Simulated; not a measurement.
**PbS with Br replacing S: Gradients around a point defect**

Defect: Br replacing S, cell charge +1, 54 atoms; a supercell of PbS (rock salt type, Fm-3m) built from a structure deposited in the COD, with the ions relaxed around the defect (PBE).

```cif
data_Pb27S26Br
_symmetry_space_group_name_H-M 'Fm-3m'
_symmetry_Int_Tables_number 225
_cell_length_a 17.7945
_cell_length_b 17.7945
_cell_length_c 17.7945
_cell_angle_alpha 90.000
_cell_angle_beta 90.000
_cell_angle_gamma 90.000
loop_
_atom_site_label
_atom_site_type_symbol
_atom_site_symmetry_multiplicity
_atom_site_Wyckoff_symbol
_atom_site_fract_x
_atom_site_fract_y
_atom_site_fract_z
Pb1 Pb 32 f 0.3330 0.8330 0.8330
Pb2 Pb 24 e 0.5000 0.0000 0.8233
Pb6 Pb 48 h 0.8322 0.1678 0.0000
Pb27 Pb 4 a 0.0000 0.5000 0.5000
Br Br 4 b 0.5000 0.0000 0.0000
S29 S 48 i 0.6664 0.1664 0.0000
S32 S 32 f 0.8335 0.1665 0.1665
S42 S 24 e 0.0000 0.5000 0.3349
```

One atom of each set is listed; the run and its k-mesh use a cell of 54 atoms with edges of 12.58, 12.58, 12.58 Å.

Level of theory: DFT, PBE, plane waves and PAW, scalar-relativistic, 420 eV cutoff, Γ-centred 2×2×2 k-points, Fermi–Dirac smearing 0.01 eV, cell charge +1.

Conventions: |V_zz| ≥ |V_yy| ≥ |V_xx|, η = (V_xx − V_yy)/V_zz, C_Q = eQV_zz/h.

Moments used: Q(79Br) = 308.7 mb; Q(33S) = -69.40 mb. A dash for C_Q marks nuclei without such a moment.

Q: List the sites by distance from the defect with their parameters.

A: The run is not spin-polarised.

```tsv
site	atoms alike	distance (Å)	to the next image (Å)	V_zz (10²¹ V/m²)	η	C_Q (MHz)
Br	1	0.00	12.58	0.00	–	0
Pb2	6	3.14	10.60	1.35	0.00	–
S29	12	4.19	8.40	1.06	0.11	-1.78
Pb1	8	5.15	8.89	0.15	0.00	–
S42	6	5.96	9.37	1.68	0.00	-2.82
Pb6	12	6.62	6.62	-1.35	0.08	–
S32	8	7.26	7.26	-0.19	0.00	0.324
Pb27	1	8.90	8.90	0.00	–	–
```

In the pure host every site is cubic and has no gradient, so all of these come from the defect and its images.

The impurity has 6 Pb at 3.14 Å.

The defect repeats with the cell of 54 atoms, so it feels its images. Pb6, S32 and Pb27 lie about as near to a second image as to the first, so V_zz and η there (zeros too) aren't those beside a lone defect. The relaxation keeps the site symmetry m-3m of the start, so the impurity can't leave its site; a start off the site could end lower. A uniform background compensates the cell's charge. Spin–orbit coupling is left out, which by the program's warning shifts gradients at and beside heavy atoms such as Pb by some per cent, and by up to a factor of two. With a gap of 0.4 eV on this mesh, small gradients can still move by 0.1 × 10²¹ V/m² or more as the k-mesh gets denser.

A run of the calculation behind this (54 atoms in its input) needed 2.4 min of wall time on 4 threads of Arm Neoverse V1, with a peak memory of 6.8 GiB. Launch command: `dft run input.yaml --threads 4 --pin off --max-ram 8192MiB --backend cpu --events-out ev --progress --plain --runs-dir out`. The machine was shared with other jobs. The program was a development build.
